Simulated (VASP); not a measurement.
## CeAg under changes of volume

One of the cells (27.172 Å³/atom); the others are scaled copies at fixed shape and fractional positions:

```xyz
2
Lattice="3.7638 0.0000 0.0000 0.0000 3.7638 0.0000 0.0000 0.0000 3.8362" Properties=species:S:1:pos:R:3 pbc="T T T"
Ce    1.8819    1.8819    1.9181
Ag    0.0000    0.0000    0.0000
```

* Program: VASP 6.6.1
* Functional: PBE
* Potentials or basis: VASP PAW PBE potentials, release 64 (Ce, Ag)
* Cutoff: 520 eV
* k mesh: 7 × 7 × 7
* Occupations: fermi-dirac, width 0.05 eV
* Spin: collinear spin, ferromagnetic start
* Starting moments: [1.0, 0.0] μB

```tsv
volume (Å³/atom)	energy over the lowest point (meV/atom)	pressure (GPa)	moment (μB per cell)
25.041	5.13	2.1	1.32
25.574	0.65	0.9	1.35
26.106	0.00	-0.2	1.36
27.172	8.67	-2.1	1.39
27.705	17.24	-2.8	1.41
28.237	?	?	?
```

Q: What does the run at 28.237 Å³/atom give?

A: Energy over the lowest point 28.25 meV/atom; pressure -3.5 GPa; moment 1.41 μB per cell.

Worked out: A Birch-Murnaghan fit of order 3 (a polynomial in V^(-2/3)) to the other rows has its minimum at 25.93 Å³/atom with B0 = V·E''(V) = 52 GPa and B' = 4.7 at fixed shape and positions, which overstates the stiffness. It gives 28.22 meV/atom at 28.237 Å³/atom, against the run's 28.25, and -dE/dV = -3.6 GPa, against -3.5. A straight line through the other rows of the moment, of slope 0.0314 μB per Å³/atom, extrapolates to 1.43 μB, against the run's 1.41.

Energies are extrapolated to zero smearing.

Caveats: the magnetic or orbital state may not be the lowest; without U or exact exchange the f levels are misplaced, which can close gaps and shift moments and volumes.

Timing: 6 timed runs behind this (PBE equation of state; inputs of 2 atoms) took 2.5 to 3.9 min of wall time each (median 3.1 min), on one MPI rank of Intel Xeon Platinum 8488C (Sapphire Rapids). Launch command: `mpirun -np 1 vasp_std > vasp.out`. The hosts were shared, so the times are rough.
